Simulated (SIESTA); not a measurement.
TiNi under changes of volume

One of the cells (13.958 Å³/atom); the others are scaled copies at fixed shape and fractional positions:

```
Ni Ti
1.0
     2.90280    0.00000    0.00000
     0.00000    4.13339    0.00000
    -0.64884    0.00000    4.65329
Ni Ti
2 2
Direct
  0.03870 0.75000 0.17480
  0.96130 0.25000 0.82520
  0.58870 0.25000 0.28160
  0.41130 0.75000 0.71840
```

```yaml
Program: SIESTA 5.4.2
Functional: PBEsol
Potentials_or_basis: PseudoDojo 0.4 standard (PBEsol files)
Basis: DZP (energy shift 0.003 Ry; two zetas on semicore shells)
Grid_cutoff: 800 Ry
Energy_shift: 0.003 Ry
k_mesh: 9 × 7 × 6
Occupations: fermi-dirac, width 0.05 eV
Spin: collinear spin, ferromagnetic start
Starting_moments: "[1.0, 1.0, 1.0, 1.0] μB"
```

```tsv
volume (Å³/atom)	energy over the lowest point (meV/atom)	pressure (GPa)	largest force (eV/Å)
12.863	3.40	4.1	0.298
13.137	0.00	0.0	0.187
13.411	3.19	-3.6	0.123
13.958	26.64	-9.9	0.211
14.232	?	?	?
14.505	69.48	-14.8	0.251
```

**Question.** What does the run at 14.232 Å³/atom give?

**Answer.** Energy over the lowest point 45.98 meV/atom; pressure -12.6 GPa; largest force 0.231 eV/Å.

Worked out: A Birch-Murnaghan fit of order 3 (a polynomial in V^(-2/3)) to the other rows has its minimum at 13.14 Å³/atom with B0 = V·E''(V) = 183 GPa and B' = 3.8 at fixed shape and positions, which overstates the stiffness. It gives 45.92 meV/atom at 14.232 Å³/atom, against the run's 45.98, and -dE/dV = -12.6 GPa, against -12.6.

Energies are extrapolated to zero smearing.

Caveats: short orbitals over semicore shells can move pressures by several GPa; the basis of atomic orbitals isn't converged, which shifts pressures, moduli and gaps.

Run times: 6 timed runs behind this (PBEsol single point; inputs of 4 atoms) took 3.7 to 4.5 min of wall time each (median 4.1 min), on one thread of Arm Neoverse V2. Launch command of the longest: `siesta TiNi.fdf > TiNi.out 2>&1`. The hosts were shared, so the times are rough.
